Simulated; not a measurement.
The system is NiSe (Sederholmite).

```
CELL_PARAMETERS angstrom
3.66130 0.00000 0.00000
-1.83065 3.17078 0.00000
0.00000 0.00000 5.35620
ATOMIC_POSITIONS crystal
Se 0.66667 0.33333 0.75000
Se 0.33333 0.66667 0.25000
Ni 0.00000 0.00000 0.50000
Ni 0.00000 0.00000 0.00000
```

* Program: an electronic-structure code
* Task: single point
* Functional: PBE
* Potentials or basis: all-electron LAPW, scalar-relativistic
* Cutoff: 295 eV (chosen from the basis error)
* Basis error allowed: 0.001 eV/atom
* k mesh: 8 × 8 × 5
* Occupations: fermi-dirac, width 0.05 eV
* Spin: collinear spin, ferromagnetic start
* Starting moments: [0.0, 0.0, 1.0, 1.0] μB

On this cell: pressure -0.1 GPa; largest force under 0.003 eV/Å; net moment 0.00 μB per cell; band gap on the k mesh none (metal or under the smearing width).

The same run follows on a disturbed copy (atoms moved at random, drawn with an rms of 0.05 Å):

```xyz
4
Lattice="3.6613 0.0000 0.0000 -1.8307 3.1708 0.0000 0.0000 0.0000 5.3562" Properties=species:S:1:pos:R:3 pbc="T T T"
Se    1.8327    1.0555    4.0202
Se    0.0373    2.1384    1.3192
Ni   -0.0095   -0.0264    2.6276
Ni    0.0334    0.0306    0.0006
```

Task: What changes?

Result: The energy (extrapolated to zero smearing) moves by +3.5 meV/atom; pressure 0.0 GPa; largest force 0.297 eV/Å; net moment 0.00 μB per cell; band gap on the k mesh none (metal or under the smearing width).

Forces in eV/Å, atoms in the order of the input:
```
Se   0.088  0.052 -0.131
Se  -0.153 -0.118  0.024
Ni   0.094  0.100  0.263
Ni  -0.030 -0.034 -0.156
```

Stress tensor (GPa, compression positive):
```
 1.05  0.15  0.06
 0.15  0.85  0.03
 0.06  0.03 -1.84
```

Caveats: the starting moments weren't kept.

Cost: of two timed runs behind this (PBE single point; inputs of 4 atoms), the shorter took 28 s of wall time and the longer 4.7 min, on 4 threads of Intel Xeon at 2.7 GHz. Launch command: `dft run input.yaml --threads 4 --pin off --max-ram 12288MiB --backend cpu --events-out ev --progress --plain --runs-dir out`. The hosts were shared, so the times are rough. The program was a development build.
